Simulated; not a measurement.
**AlN (zincite): gaps at several levels of theory**

Aim: the gap, band edges and levels at named points of AlN (zincite).

The COD entry's cell or inner coordinates are ideal or old and differ from later refinements, so a difference from it is no clean test against experiment.

Method: DFT PBEsol, scalar-relativistic, plane waves, PAW, unless a step's input says otherwise, in the unnamed code.

That is the level of the relaxation; later steps name their own.

**The experiment to reproduce.**

“Structural and optical properties of self-assembled AlN nanowires grown on SiO2/Si substrates by molecular beam epitaxy”, 2024, arxiv:2402.00216 quotes, for a bulk crystal of AlN at 0 K: band gap 6.0343 eV (an exciton energy, a little under the gap).

The runs below are set against these values where they give the same quantity.

## Step 1: Starting point

It takes space group P6_3mc (No. 186, hexagonal). The conventional cell has a = 3.114 Å, b = 3.114 Å, c = 4.983 Å, α = 90.00°, β = 90.00°, γ = 120.00°. Al (site symmetry 3m) is surrounded by 4 N at 1.89 to 1.90 Å. N (site symmetry 3m) has 4 Al at 1.89 to 1.90 Å as nearest neighbours.

Coordinates:

```cif
data_structure
_symmetry_space_group_name_H-M 'P6_3mc'
_symmetry_Int_Tables_number 186
_cell_length_a 3.1138
_cell_length_b 3.1138
_cell_length_c 4.9834
_cell_angle_alpha 90.000
_cell_angle_beta 90.000
_cell_angle_gamma 120.000
_cell_volume 41.84
loop_
_atom_site_label
_atom_site_type_symbol
_atom_site_symmetry_multiplicity
_atom_site_Wyckoff_symbol
_atom_site_fract_x
_atom_site_fract_y
_atom_site_fract_z
_atom_site_occupancy
Al1 Al 2 b 0.33333 0.66667 0.49900 1
N1 N 2 b 0.66667 0.33333 0.38100 1
```

It is the result of an earlier relaxation at this level (volume 10.46 Å³/atom; gap on the mesh: 4.09 eV).

## Step 2: Band edges over the whole zone

File input.yaml:

```yaml
crystal:
  lattice:
    - [3.1138126658, 0.0, 0.0]
    - [-1.5569063329, 2.6966408712, 0.0]
    - [0.0, 0.0, 4.9833864552]
  atoms:
    - { symbol: Al, position: [0.3333333333, 0.6666666667, -0.0009968573] }
    - { symbol: Al, position: [0.6666666667, 0.3333333333, 0.4990031427] }
    - { symbol: "N", position: [0.3333333333, 0.6666666667, 0.3809968573] }
    - { symbol: "N", position: [0.6666666667, 0.3333333333, 0.8809968573] }
basis:
  ecutwfc: 420
kpoints:
  mp_grid: { grid: [9, 9, 6] }
  band_path: { path: [VBM, CBM], npoints: 2 }
hamiltonian:
  xc: pbesol
scf:
  occupations: { method: gaussian, width: 0.02 }
output:
  forces: true
  stress: true
  eigenvalues: true
```

Run with:

```console
> dft run input.yaml --threads 2 --pin off --max-ram 5120MiB --backend cpu --events-out ev --progress --plain --runs-dir out
```

Standard output:

```text
Warning: RAYON_NUM_THREADS=2 ignored (pool sized by the plan → 2); use --threads N
Engine: dft, aarch64-unknown-linux-gnu
Pseudopotentials: kind: paw
Pseudopotential: Al, paw, valence charge 3, recommended cutoff 420 eV (normal), Al.paw
Pseudopotential: N, paw, valence charge 5, recommended cutoff 420 eV (normal), N.paw
Functional definition: PBEsol
  exchange = pbesol_x
  correlation = pbesol_c
Crystal: 4 atoms, lattice volume = 41.845 Å³
Basis set: ecut = 420 eV, 809 PW (Γ), exchange–correlation on 48×48×72 points (8 copies of the dense FFT grid, shifted against one another)
Bands: 12, of which v1, the nominal top of the filled ones, is band 8 counted from 1 (7 counted from 0)
Symmetry: 12 space group operations
Space group: P63mc (ITA 186), of the structure as read, at distance tolerance 3.5e-5 Å
k-points: 48 of 486 (time reversal used)
Non-local potential: Al, projectors of the file, l = 0: 2, l = 1: 2, l = 2: 1
Non-local potential: N, projectors of the file, l = 0: 2, l = 1: 2, l = 2: 1
PAW form: soft (Blöchl's): semilocal exchange-correlation on the pseudo side does not see the compensation charge
PAW frozen core: Al, regenerated for the run's functional, and the local potential with it (the file was generated under x = pbe(κ = 0.804, μ = 0.2195149727645171), c = pbe(β = 0.06672455060314922))
PAW frozen core: N, regenerated for the run's functional, and the local potential with it (the file was generated under x = pbe(κ = 0.804, μ = 0.2195149727645171), c = pbe(β = 0.06672455060314922))
PAW one-centre angular grid: Al, 110 points (default); XC on 64 Gauss nodes
PAW one-centre angular grid: N, 110 points (default); XC on 64 Gauss nodes
Initial density: superposition of atomic densities (neutral atoms: chi_scale 0, normalization atom), corrected by the library's trained network
Initial wavefunctions: pseudopotential atomic-orbital guess
Functional: x = pbesol(κ = 0.804, μ = 0.12345679012345678), c = pbesol(β = 0.046)
SCF iter   1: F=—  HF=-1811.930610 eV  |F-HF|=—  |Δ(HF+E_count)|=         —  Δρ=1.04e-2  dr2=4.80e-2  ethr=1.77e-3  ⟨swp⟩=6.2  Hψ=3943  notcnv=0
preconditioner: auto → none  [insulator: Δε(μ)=4.015 eV  Ē_g=12.944 eV  σ=0.020 eV  W_gap=1.00  n_scr=2 (ndim 8)  ℏωp=23.0 eV  f_vac=0.000  D(μ)=0.00/eV (n_scr^D=0)  ε∞_Penn≈4.1]
SCF iter   2: F=—  HF=-1811.916974 eV  |F-HF|=—  |Δ(HF+E_count)|=   1.36e-2  Δρ=1.32e-3  dr2=7.82e-4  ethr=3.00e-4  ⟨swp⟩=3.0  Hψ=1448  notcnv=0
SCF iter   3: F=—  HF=-1811.916819 eV  |F-HF|=—  |Δ(HF+E_count)|=   1.55e-4  Δρ=4.83e-4  dr2=5.27e-5  ethr=4.89e-6  ⟨swp⟩=2.1  Hψ=912  notcnv=0
SCF iter   4: F=—  HF=-1811.916667 eV  |F-HF|=—  |Δ(HF+E_count)|=   1.52e-4  Δρ=2.04e-5  dr2=6.70e-8  ethr=6.25e-10  ⟨swp⟩=4.9  Hψ=3266  notcnv=0
iter 5 did not close the SCF: its close was put off for the readings that it lacked (scf_convergence_deferred on its scf_iter line)
SCF iter   5: F=-1811.916667 eV  HF=-1811.916667 eV  |F-HF|=2.68e-10  |Δ(HF+E_count)|=   3.37e-8  Δρ=1.37e-6  dr2=2.49e-10  ethr=4.19e-10  ⟨swp⟩=2.3  Hψ=925  notcnv=0
SCF iter   6: F=-1811.916667 eV  HF=-1811.916667 eV  |F-HF|=4.55e-13  |Δ(HF+E_count)|=  2.96e-10  Δρ=1.64e-7  dr2=5.54e-12  ethr=1.56e-12  ⟨swp⟩=1.0  Hψ=1727  notcnv=0
SCF 1 converged in 6 iterations: F = -1811.916667 eV  dr2 = 5.54e-12
NSCF: frozen V_eff on 28 k-points
NSCF: frozen V_eff on 28 k-points
NSCF: frozen V_eff on 28 k-points
NSCF: frozen V_eff on 28 k-points
NSCF: frozen V_eff on 2 k-points
NSCF: frozen V_eff on 3 k-points
NSCF: frozen V_eff on 3 k-points
NSCF: frozen V_eff on 3 k-points
NSCF: frozen V_eff on 3 k-points
NSCF: frozen V_eff on 3 k-points
NSCF: frozen V_eff on 3 k-points
SCF converged after 6 iterations
Free energy (F): -1811.916667 eV
Harris-Foulkes:  -1811.916667 eV  (|F-HF|=4.55e-13)
Internal energy: -1811.916667 eV  (E = F + TS)
E sigma→0 (E₀):  -1811.916667 eV
Fermi energy:    9.088593 eV
--- Per-component energies (eV) ---
  E_band       = 28.524951
  E_kinetic    = 317.500026
  E_local      = -446.170261  (includes V_loc(G=0)·N_el)
  E_nonlocal   = 111.268437
  E_hartree    = 153.721949
  E_xc         = -201.379504
  E_vxc        = -214.927569  (∫ρ·V_xc dr)
  E_paw        = -1155.479495  (= ΣΔE_a)
  E_vpaw       = -46.589765  (= ΣTr[D̂ρ^β])
  E_aug_tail   = 0.000188  (compensation charges beyond the density's cutoff)
  E_ewald      = -591.472482
  E_core_change = 0.094476  (= ΣΔE_core)
  E_smearing   = -0.000000  (= −TS)
  E_closure    = 0.000000  (closes the sum)
  Σ components = -1811.916667   (vs F -1811.916667, Δ=0.00e0)
--- Forces (eV/Å), atoms counted from 1 ---
  atom   1  Al     0.00000000    -0.00000000     0.00002837
  atom   2  Al     0.00000000     0.00000000     0.00002837
  atom   3  N     -0.00000000     0.00000000    -0.00002795
  atom   4  N      0.00000000    -0.00000000    -0.00002795
  max |Σ_I F_I| component: 8.38e-7 eV/Å
--- Stress (GPa, compression-positive) ---
        0.003929       0.000000       0.000000
        0.000000       0.003929       0.000000
        0.000000       0.000000       0.009338
  P = ⅓ Tr σ = 0.0057 GPa (0.057 kbar)
--- Band table (eV; the first three rows and the last of 48) ---
  k-point 0: bands = ["-8.1120", "-5.9365", "0.9964", "6.1626", "6.1626", "6.8170", "6.8170", "7.0414", "11.1358", "13.5806", "17.5269", "18.0548"]
  k-point 1: bands = ["-8.0047", "-6.1482", "1.3718", "6.2041", "6.2041", "6.4296", "6.7705", "6.7705", "11.6356", "13.6481", "17.3514", "18.0230"]
  k-point 2: bands = ["-7.6938", "-6.6499", "2.3540", "5.1282", "6.3189", "6.3189", "6.6459", "6.6459", "12.5906", "13.7115", "17.0709", "18.0568"]
  k-point 47: bands = ["-5.5354", "-5.5354", "2.1657", "2.1657", "3.1283", "3.1283", "6.2402", "6.2402", "14.3204", "14.3204", "14.7379", "14.7379"]
```

Wall time 3.5 s (2 threads of Arm Neoverse V1, shared host); peak memory 0.3 GiB.

## Step 3: The run at PBEsol on the hybrid's mesh

input.yaml, as its differences from that of step 2:

```diff
@@ -13,4 +13,12 @@
 kpoints:
-  mp_grid: { grid: [9, 9, 6] }
-  band_path: { path: [VBM, CBM], npoints: 2 }
+  mp_grid: { grid: [6, 6, 4] }
+  band_path:
+    path:
+      - [0.0, 0.0, 0.0]
+      - [0.5, 0.0, 0.0]
+      - [0.3333333333, 0.3333333333, 0.0]
+      - [0.0, 0.0, 0.5]
+      - [0.5, 0.0, 0.5]
+      - [0.3333333333, 0.3333333333, 0.5]
+    npoints: 1
 hamiltonian:
@@ -19,2 +27,3 @@
   occupations: { method: gaussian, width: 0.02 }
+  n_extra_bands: 5
 output:
```

Run with:

```console
> dft run input.yaml --threads 2 --pin off --max-ram 5120MiB --backend cpu --events-out ev --progress --plain --runs-dir out
```

Standard output:

```text
Warning: RAYON_NUM_THREADS=2 ignored (pool sized by the plan → 2); use --threads N
scf.n_extra_bands = 5 over 8 filled bands (N_el = 16.0): the run solves 13 bands
[... 7 set-up lines as earlier in the session ...]
Crystal: 4 atoms, lattice volume = 41.845 Å³
Basis set: ecut = 420 eV, 809 PW (Γ), exchange–correlation on 48×48×72 points (8 copies of the dense FFT grid, shifted against one another)
Bands: 13, of which v1, the nominal top of the filled ones, is band 8 counted from 1 (7 counted from 0)
[... 2 set-up lines as earlier in the session ...]
k-points: 21 of 144 (time reversal used)
[... 10 set-up lines as earlier in the session ...]
SCF iter   1: F=—  HF=-1811.928999 eV  |F-HF|=—  |Δ(HF+E_count)|=         —  Δρ=1.03e-2  dr2=4.73e-2  ethr=1.77e-3  ⟨swp⟩=6.2  Hψ=1803  notcnv=0
preconditioner: auto → none  [insulator: Δε(μ)=4.015 eV  Ē_g=13.620 eV  σ=0.020 eV  W_gap=1.00  n_scr=2 (ndim 8)  ℏωp=23.0 eV  f_vac=0.000  D(μ)=0.00/eV (n_scr^D=0)  ε∞_Penn≈3.8]
SCF iter   2: F=—  HF=-1811.915725 eV  |F-HF|=—  |Δ(HF+E_count)|=   1.33e-2  Δρ=1.70e-3  dr2=1.47e-3  ethr=2.96e-4  ⟨swp⟩=2.9  Hψ=615  notcnv=0  defer=16
SCF iter   3: F=—  HF=-1811.915373 eV  |F-HF|=—  |Δ(HF+E_count)|=   3.53e-4  Δρ=4.59e-4  dr2=4.62e-5  ethr=9.20e-6  ⟨swp⟩=2.6  Hψ=404  notcnv=0  defer=21
SCF iter   4: F=—  HF=-1811.915220 eV  |F-HF|=—  |Δ(HF+E_count)|=   1.53e-4  Δρ=1.55e-5  dr2=3.92e-8  ethr=6.25e-10  ⟨swp⟩=7.2  Hψ=1659  notcnv=0
iter 5 did not close the SCF: its close was put off for the readings that it lacked (scf_convergence_deferred on its scf_iter line)
SCF iter   5: F=-1811.915220 eV  HF=-1811.915220 eV  |F-HF|=4.97e-10  |Δ(HF+E_count)|=   1.56e-8  Δρ=2.20e-6  dr2=7.22e-10  ethr=2.45e-10  ⟨swp⟩=2.0  Hψ=360  notcnv=0
SCF iter   6: F=-1811.915220 eV  HF=-1811.915220 eV  |F-HF|=1.27e-11  |Δ(HF+E_count)|=  6.30e-10  Δρ=2.88e-7  dr2=2.27e-11  ethr=4.51e-12  ⟨swp⟩=1.2  Hψ=785  notcnv=0
SCF 1 converged in 6 iterations: F = -1811.915220 eV  dr2 = 2.27e-11
NSCF: frozen V_eff on 6 k-points
SCF converged after 6 iterations
Free energy (F): -1811.915220 eV
Harris-Foulkes:  -1811.915220 eV  (|F-HF|=1.27e-11)
Internal energy: -1811.915220 eV  (E = F + TS)
E sigma→0 (E₀):  -1811.915220 eV
Fermi energy:    9.089246 eV
--- Per-component energies (eV) ---
  E_band       = 28.537459
  E_kinetic    = 317.511233
  E_local      = -446.185361  (includes V_loc(G=0)·N_el)
  E_nonlocal   = 111.263798
  E_hartree    = 153.733332
  E_xc         = -201.379843
  E_vxc        = -214.928155  (∫ρ·V_xc dr)
  E_paw        = -1155.480561  (= ΣΔE_a)
  E_vpaw       = -46.590909  (= ΣTr[D̂ρ^β])
  E_aug_tail   = 0.000188  (compensation charges beyond the density's cutoff)
  E_ewald      = -591.472482
  E_core_change = 0.094476  (= ΣΔE_core)
  E_smearing   = -0.000000  (= −TS)
  E_closure    = 0.000000  (closes the sum)
  Σ components = -1811.915220   (vs F -1811.915220, Δ=0.00e0)
--- Forces (eV/Å), atoms counted from 1 ---
  atom   1  Al    -0.00000000    -0.00000000    -0.00100446
  atom   2  Al    -0.00000000     0.00000000    -0.00100446
  atom   3  N     -0.00000000     0.00000000     0.00099950
  atom   4  N      0.00000000    -0.00000000     0.00099950
  max |Σ_I F_I| component: 9.91e-6 eV/Å
--- Stress (GPa, compression-positive) ---
       -0.002970       0.000000       0.000000
       -0.000000      -0.002970       0.000000
       -0.000000       0.000000      -0.009795
  P = ⅓ Tr σ = -0.0052 GPa (-0.052 kbar)
--- Band table (eV; the first three rows and the last of 21) ---
  k-point 0: bands = ["-8.1113", "-5.9357", "0.9968", "6.1634", "6.1634", "6.8179", "6.8179", "7.0422", "11.1363", "13.5809", "17.5275", "18.0549", "18.0549"]
  k-point 1: bands = ["-7.8724", "-6.3771", "1.8041", "5.8216", "6.2545", "6.2545", "6.7171", "6.7171", "12.1034", "13.7011", "17.1922", "18.0243", "18.0243"]
  k-point 2: bands = ["-7.2151", "-7.2151", "3.6828", "3.6828", "6.4809", "6.4809", "6.4809", "6.4809", "13.3962", "13.3962", "17.2386", "17.2386", "18.3752"]
  k-point 20: bands = ["-5.5346", "-5.5346", "2.1662", "2.1662", "3.1289", "3.1289", "6.2409", "6.2409", "14.3208", "14.3208", "14.7381", "14.7381", "18.8732"]
```

It took 1.4 s on 2 threads of Arm Neoverse V1, shared host; peak memory 0.27 GiB.

Levels at named points, in eV from the top of the last band filled by count:

| point | band 6 | band 7 | band 8 | band 9 | band 10 | band 11 |
| --- | --- | --- | --- | --- | --- | --- |
| Γ | -0.22 | -0.22 | 0.00 | 4.09 | 6.54 | 10.49 |
| M | -2.11 | -1.81 | -0.70 | 5.67 | 5.67 | 8.06 |
| K | -2.49 | -2.41 | -2.41 | 4.89 | 8.21 | 9.54 |
| A | -0.56 | -0.56 | -0.56 | 6.35 | 6.35 | 10.20 |
| L | -1.49 | -1.38 | -1.38 | 5.17 | 5.17 | 9.12 |
| H | -3.91 | -0.80 | -0.80 | 7.28 | 7.28 | 7.70 |

## Step 4: Levels with HSE06

input.yaml, as its differences from that of step 3:

```diff
@@ -24,9 +24,7 @@
 hamiltonian:
-  xc: pbesol
+  xc: hse06
 scf:
-  occupations: { method: gaussian, width: 0.02 }
+  occupations: { method: fixed }
   n_extra_bands: 5
 output:
-  forces: true
-  stress: true
   eigenvalues: true
```

Run with:

```console
> dft run input.yaml --threads 2 --pin off --max-ram 5120MiB --backend cpu --events-out ev --progress --plain --runs-dir out
```

Standard output:

```text
Warning: RAYON_NUM_THREADS=2 ignored (pool sized by the plan → 2); use --threads N
scf.n_extra_bands = 5 over 8 filled bands (N_el = 16.0): the run solves 13 bands
[... 4 set-up lines as earlier in the session ...]
Functional definition: HSE06
  parameter a = 0.25
  parameter omega = 0.11/bohr
  exchange = pbe_x - a*pbe_x_sr(omega) + a*exact_x_sr(omega)
  correlation = pbe_c
davidson cushion auto → on  (no smearing: the cushion is to keep the highest requested band from converging to the state above it; pin scf.eigensolver.cushion to override)
Crystal: 4 atoms, lattice volume = 41.845 Å³
Basis set: ecut = 420 eV, 809 PW (Γ)
Bands: 13, of which v1, the nominal top of the filled ones, is band 8 counted from 1 (7 counted from 0)
[... 2 set-up lines as earlier in the session ...]
k-points: 21 of 144 (time reversal used)
[... 9 set-up lines as earlier in the session ...]
Functional: x = pbe(κ = 0.804, μ = 0.2195149727645171), c = pbe(β = 0.06672455060314922), warm-up for x = pbe(κ = 0.804, μ = 0.2195149727645171) + 0.25 (exact − pbe) at short range (hse, ω = 0.20786987370883472 Å⁻¹), c = pbe(β = 0.06672455060314922); HSE06 as pw.x's `hse` composes it (authors' and Libxc's form: `xc: wpbeh`)
SCF iter   1: F=—  HF=-1848.488362 eV  |F-HF|=—  |Δ(HF+E_count)|=         —  Δρ=8.00e-4  dr2=1.07e-4  ethr=1.77e-3  ⟨swp⟩=2.0  Hψ=2125  notcnv=0
preconditioner: auto → none  [insulator: Δε(μ)=4.172 eV  Ē_g=13.803 eV  n_scr=2 (ndim 8)  ℏωp=23.0 eV  f_vac=0.000]
SCF iter   2: F=-1848.488671 eV  HF=-1848.488606 eV  |F-HF|=6.57e-5  |Δ(HF+E_count)|=   2.44e-4  Δρ=4.12e-4  dr2=2.88e-5  ethr=6.68e-7  ⟨swp⟩=5.1  Hψ=1087  notcnv=0  defer=5
SCF 1 stopped early in 2 iterations: F = -1848.488671 eV  dr2 = 2.88e-5
Initial density: handed on by an earlier stage of this run
Initial wavefunctions: those handed on with the density
Functional: x = pbe(κ = 0.804, μ = 0.2195149727645171) + 0.25 (exact − pbe) at short range (hse, ω = 0.20786987370883472 Å⁻¹), c = pbe(β = 0.06672455060314922); HSE06 as pw.x's `hse` composes it (authors' and Libxc's form: `xc: wpbeh`)
Exchange kernel: α = 0.2500, screened, ω = 0.2079 Å⁻¹, Wigner–Seitz truncation, v(0) = 1043.3641 eV·Å³, q-mesh 6×6×4, nearest image of the exchange supercell L = 18.68 Å, pair-density grid 15×15×24, without the augmentation charges, whose exchange is taken in its separable form by FFT convolution over the k-point mesh (sized by the pseudopotential files, 20×20×36 at the most), smooth part of the exact exchange by density-matrix convolution
Frozen-core exchange: fock
SCF iter   1: F=—  HF=-1849.420592 eV  |F-HF|=—  |Δ(HF+E_count)|=         —  Δρ=6.30e-3  dr2=7.71e-3  ethr=1.80e-6  ⟨swp⟩=8.0  Hψ=1633  notcnv=0
preconditioner: auto → none  [insulator: Δε(μ)=5.483 eV  Ē_g=15.837 eV  n_scr=2 (ndim 8)  ℏωp=23.0 eV  f_vac=0.000]
SCF iter   2: F=—  HF=-1849.417698 eV  |F-HF|=—  |Δ(HF+E_count)|=   2.89e-3  Δρ=2.82e-3  dr2=2.16e-3  ethr=1.80e-6  ⟨swp⟩=3.8  Hψ=924  notcnv=0
iter 3 solved again at ethr=4.83e-8 eV; its pass at ethr=1.80e-6 eV (dr2=7.73e-6 eV) is discarded
SCF iter   3: F=—  HF=-1849.416996 eV  |F-HF|=—  |Δ(HF+E_count)|=   7.02e-4  Δρ=1.54e-4  dr2=4.93e-4  ethr=4.83e-8  ⟨swp⟩=2.9  Hψ=1570  notcnv=0  defer=1
SCF iter   4: F=—  HF=-1849.422060 eV  |F-HF|=—  |Δ(HF+E_count)|=   5.06e-3  Δρ=5.13e-4  dr2=9.35e-5  ethr=4.83e-8  ⟨swp⟩=6.0  Hψ=1322  notcnv=0  defer=6
SCF iter   5: F=—  HF=-1849.422039 eV  |F-HF|=—  |Δ(HF+E_count)|=   2.12e-5  Δρ=3.45e-5  dr2=6.84e-6  ethr=4.83e-8  ⟨swp⟩=3.3  Hψ=909  notcnv=0
SCF iter   6: F=-1849.422092 eV  HF=-1849.422094 eV  |F-HF|=1.68e-6  |Δ(HF+E_count)|=   5.51e-5  Δρ=7.14e-5  dr2=2.76e-6  ethr=1.24e-9  ⟨swp⟩=5.8  Hψ=1262  notcnv=0  defer=8
SCF 2 stopped early in 6 iterations: F = -1849.422092 eV  dr2 = 2.76e-6
hybrid outer 1: dexx = +5.569e-3 eV, tail = 1.20e-5 eV
Exchange kernel: α = 0.2500, screened, ω = 0.2079 Å⁻¹, Wigner–Seitz truncation, v(0) = 1043.3641 eV·Å³, q-mesh 6×6×4, nearest image of the exchange supercell L = 18.68 Å, pair-density grid 15×15×24, without the augmentation charges, whose exchange is taken in its separable form by FFT convolution over the k-point mesh (sized by the pseudopotential files, 20×20×36 at the most), smooth part of the exact exchange by density-matrix convolution
Frozen-core exchange: fock
SCF iter   1: F=—  HF=-1849.422085 eV  |F-HF|=—  |Δ(HF+E_count)|=         —  Δρ=2.42e-5  dr2=9.21e-8  ethr=3.74e-7  ⟨swp⟩=2.5  Hψ=644  notcnv=0
preconditioner: auto → none  [insulator: Δε(μ)=5.536 eV  Ē_g=15.847 eV  n_scr=2 (ndim 8)  ℏωp=23.0 eV  f_vac=0.000]
SCF iter   2: F=-1849.422085 eV  HF=-1849.422085 eV  |F-HF|=1.02e-8  |Δ(HF+E_count)|=   9.95e-8  Δρ=7.18e-6  dr2=2.67e-8  ethr=4.41e-10  ⟨swp⟩=4.9  Hψ=1125  notcnv=0  defer=2
SCF 3 converged in 2 iterations: F = -1849.422085 eV  dr2 = 2.67e-8
hybrid outer 2: dexx = +1.412e-7 eV, tail = 5.98e-8 eV, Δε = 2.09e-3 eV (about 1.94e-4 eV left of the loop's levels)
NSCF: frozen V_eff on 6 k-points
hybrid SCF converged: 2 outer / 8 inner (+2 warm-up), last move |dexx| = 1.41e-7 eV, tail = 5.98e-8 eV
Stability not checked: this state was not tested for a lower state beside it, because the functional holds exact exchange (a hybrid, or Hartree-Fock), whose exchange loop this test does not read (fock_operator; see scf.lower_state_search)
Free energy (F): -1849.422085 eV
Frozen-core exchange: fock
Harris-Foulkes:  -1849.422085 eV  (|F-HF|=1.02e-8)
Internal energy: -1849.422085 eV  (E = F + TS)
E sigma→0 (E₀):  -1849.422085 eV
Fermi energy:    6.226727 eV
--- Per-component energies (eV) ---
  E_band       = 7.644019
  E_kinetic    = 319.867355
  E_local      = -447.638840  (includes V_loc(G=0)·N_el)
  E_nonlocal   = 108.380653
  E_hartree    = 156.331311
  E_xc         = -165.201759
  E_vxc        = -173.881539  (∫ρ·V_xc dr)
  E_exx        = -35.851848  (= α·E_x^exact, valence–valence)
  E_paw        = -1193.702680  (= ΣΔE_a)
  E_vpaw       = -40.041856  (= ΣTr[D̂ρ^β])
  E_aug_tail   = 0.000193  (compensation charges beyond the density's cutoff)
  E_ewald      = -591.472482
  E_core_change = -0.133989  (= ΣΔE_core)
  E_smearing   = -0.000000  (= −TS)
  E_closure    = -0.000000  (closes the sum)
  Σ components = -1849.422085   (vs F -1849.422085, Δ=-2.27e-13)
--- Band table (eV; the first three rows and the last of 21) ---
  k-point 0: bands = ["-10.4299", "-8.1639", "-0.2403", "5.2657", "5.2657", "5.9809", "5.9809", "6.2267", "11.7627", "14.3431", "18.6630", "18.9727", "18.9727"]
  k-point 1: bands = ["-10.1779", "-8.6161", "0.6207", "4.9614", "5.3649", "5.3649", "5.8704", "5.8704", "12.7585", "14.4738", "18.2643", "18.9327", "18.9327"]
  k-point 2: bands = ["-9.4873", "-9.4873", "2.6512", "2.6512", "5.6119", "5.6119", "5.6119", "5.6119", "14.1536", "14.1536", "18.2212", "18.2212", "19.2975"]
  k-point 20: bands = ["-7.7474", "-7.7474", "1.0072", "1.0072", "2.0714", "2.0714", "5.3560", "5.3560", "15.1023", "15.1023", "15.5252", "15.5252", "20.0926"]
```

Wall time 26 s (2 threads of Arm Neoverse V1, shared host); peak memory 0.85 GiB.

Levels at named points, in eV from the top of the last band filled by count:

| point | band 6 | band 7 | band 8 | band 9 | band 10 | band 11 |
| --- | --- | --- | --- | --- | --- | --- |
| Γ | -0.25 | -0.25 | 0.00 | 5.54 | 8.12 | 12.44 |
| M | -2.29 | -1.88 | -0.77 | 7.14 | 7.16 | 9.70 |
| K | -2.67 | -2.57 | -2.57 | 6.34 | 9.90 | 11.30 |
| A | -0.61 | -0.61 | -0.61 | 7.93 | 7.93 | 11.99 |
| L | -1.61 | -1.48 | -1.48 | 6.64 | 6.64 | 10.76 |
| H | -4.16 | -0.87 | -0.87 | 8.88 | 8.88 | 9.30 |

## Step 5: The ladder

| level | k mesh | gap (eV) | least direct gap (eV) | top at | bottom at | CPU time (s) |
| --- | --- | --- | --- | --- | --- | --- |
| PBEsol on the hybrid's mesh | 6×6×4 | 4.09 | 4.09 | Γ | Γ | 2.4 |
| HSE06 | 6×6×4 | 5.54 | 5.54 | Γ | Γ | 49 |

Gaps are by band count over the mesh and the named points; a gap of 0 means that the bands overlap or touch.

## Step 6: What came out

```
  quantity            value
gap, HSE06  5.54 eV, direct
```

At HSE06 the gap is 5.54 eV, from Γ to Γ. A measured gap of AlN is 6.0343 eV (an exciton energy, a little under the gap; 0 K; quoted in “Structural and optical properties of self-assembled AlN nanowires grown on SiO2/Si substrates by molecular beam epitaxy”, 2024, arxiv:2402.00216); the calculated 5.54 eV misses it by -0.50 eV. 2 values of this kind are on record (6.034 to 6.0343 eV); this one was drawn at random. That is HSE06, the nearest rung, at the geometry relaxed with PBEsol, without temperature or excitons.
